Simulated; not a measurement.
Crystal: NiS.

```
Ni S
1.0
     3.42500    0.00000    0.00000
    -1.71250    2.96614    0.00000
     0.00000    0.00000    5.34000
Ni S
2 2
Direct
  0.00000 0.00000 0.50000
  0.00000 0.00000 0.00000
  0.66667 0.33333 0.75000
  0.33333 0.66667 0.25000
```

Base run:

- Program: an electronic-structure code
- Functional: PBE
- Potentials or basis: built-in PAW
- Cutoff: 420 eV (not typed: the program's choice for these potentials)
- k mesh: 9 × 9 × 5
- Occupations: gaussian, width 0.029 eV
- Spin: collinear spin, ferromagnetic start
- Starting moments: [1.0, 1.0, 0.0, 0.0] μB

Its results: band gap on the k mesh none (metal or under the smearing width); pressure -1.6 GPa; net moment 0.08 μB per cell.

Question: The run is repeated on the same cell with these changes: functional from PBE to LDA; occupations from gaussian, width 0.029 eV to fermi-dirac, width 0.05 eV. What comes out?

Answer: Band gap on the k mesh none (metal or under the smearing width); pressure -12.5 GPa; net moment 0.00 μB per cell.

Caveats: the starting moments weren't kept; the PAW data sets come from PBE, with cores solved anew for the run's functional, which leaves a small shift of forces and pressure (some runs).

Wall-clock times with 4 atoms in the input: PBE single point, 22 s; LDA band structure, 33 s. They ran on 2 threads of Intel Xeon at 2.5 GHz (Skylake/Cascade Lake). Each time covers all that its run computed. The hosts were shared, and the program was a development build.
